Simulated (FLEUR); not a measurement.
**TbO2 under changes of volume**

One of the cells (11.853 Å³/atom); the others are scaled copies at fixed shape and fractional positions:

```
CELL_PARAMETERS angstrom
0.00000 2.61000 2.61000
2.61000 0.00000 2.61000
2.61000 2.61000 0.00000
ATOMIC_POSITIONS crystal
Tb 0.00000 0.00000 0.00000
O 0.75000 0.75000 0.75000
O 0.25000 0.25000 0.25000
```

- Program: FLEUR MaX-R8.1 (later development tree)
- Functional: Wu-Cohen GGA
- Potentials or basis: all-electron
- Basis: FLAPW
- Kmax: 4.77 1/bohr
- k mesh: 9 × 9 × 9
- Occupations: fermi-dirac, width 0.05 eV
- Spin: collinear spin, ferromagnetic start
- Starting moments: [6.001, 0.0, 0.0] μB

```tsv
volume (Å³/atom)	energy over the lowest point (meV/atom)	gap on the mesh (eV)
11.142	52.26	0.34
11.379	?	?
11.853	1.30	0.30
12.327	0.00	0.28
12.564	7.02	0.27
```

What does the run at 11.379 Å³/atom give?

Energy over the lowest point 27.85 meV/atom; gap on the mesh 0.32 eV.

Worked out: A Birch-Murnaghan fit of order 2 (a polynomial in V^(-2/3)) to the other rows has its minimum at 12.12 Å³/atom with B0 = V·E''(V) = 193 GPa. It gives 27.91 meV/atom at 11.379 Å³/atom, against the run's 27.85. A straight line through the other rows of the gap, of slope -0.583 eV per unit of ln V, gives 0.33 eV, against the run's 0.32.

Energies are extrapolated to zero smearing.

Caveats: the magnetic or orbital state may not be the lowest; spin-orbit coupling is left out, which moves the levels of the heavy elements; an odd mesh through Γ misses points on the zone boundary, where band edges often lie; without U or exact exchange the f levels are misplaced, which can shift volumes.

Cost: 5 timed runs behind this (inputs of 3 atoms) took 2.6 to 3.4 min of wall time each (median 3 min), on one thread of Arm Neoverse V1. Launch command: `inpgen -f crystal.txt -profile fastHighL; fleur_MPI`. The hosts were shared, so the times are rough.
